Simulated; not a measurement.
Runs of the program on ZrPbO3. The structure is cubic, space group Pm-3m (No. 221). Conventional cell: a = 4.209 Å, b = 4.209 Å, c = 4.209 Å, α = 90.00°, β = 90.00°, γ = 90.00°. Pb (site symmetry m-3m) is surrounded by 12 O at 2.98 Å. Zr (site symmetry m-3m) has 6 O at 2.10 Å as nearest neighbours. Around O (site symmetry 4/mmm) lie 2 Zr at 2.10 Å. The cell is a database's computed one.

```tsv
task	level	potentials or basis	cutoff (eV)	smearing	basis error allowed	gap on the mesh (eV)	pressure (GPa)	V0 of scaled cells (Å³/atom)	B0 (GPa)
phonons	PBEsol	all-electron LAPW, scalar-relativistic	337	fermi-dirac 0.05 eV	0.002 eV/atom	2.19	-	-	-
band structure	LDA	all-electron LAPW, scalar-relativistic	316	fermi-dirac 0.05 eV	0.002 eV/atom	2.17	(b)	-	-
band structure	PBEsol	all-electron LAPW, scalar-relativistic	317	fermi-dirac 0.05 eV	0.002 eV/atom	2.19	-7.4	-	-
equation of state	PBEsol	all-electron LAPW, scalar-relativistic	-	fermi-dirac 0.05 eV	0.001 eV/atom	-	-	14.20	(a)
single point	PBEsol	all-electron LAPW, scalar-relativistic	343	fermi-dirac 0.05 eV	0.001 eV/atom	2.19	-7.4	-	-
equation of state	PBEsol	all-electron LAPW, scalar-relativistic	-	fermi-dirac 0.05 eV	0.002 eV/atom	-	-	14.20	169
band structure	r2SCAN	all-electron LAPW, scalar-relativistic	317	fermi-dirac 0.05 eV	0.002 eV/atom	2.73	-5.6	-	-
dielectric tensor	PBEsol	all-electron PAW datasets made for the crystal	430	fixed	-	2.19	-	-	-
```

Alike in all rows: no spin polarisation; cell as given; k mesh 6 × 6 × 6.

**Question.** Estimate the missing entries.

**Answer.** (a) 170; (b) -11.2.

Caveats: spin-orbit coupling is left out, which as a rule narrows the gap of such compounds by several tenths of an eV (some runs); some modes are imaginary (some runs).

A k mesh can miss the band edges, and the runs leave out spin-orbit coupling on Pb, Zr.

Not every run made on this cell is shown here.

Cost: 8 timed runs behind this took 8.5 s to 2.7 min of wall time each (median 28 s), on 4 threads of various Arm Neoverse and Intel Xeon processors. Among them: LDA band structure (5 atoms), 8.5 s; PBEsol band structure (5 atoms), 8.5 s; r2SCAN band structure (5 atoms), 11 s; PBEsol single point (5 atoms), 12 s; PBEsol equation of state (2 runs, 5 atoms), 55 to 76 s each; PBEsol phonon run, 2.7 min. The times give a sense of scale, and aren't a controlled comparison. The hosts were shared, so the times are rough. The program was a development build.
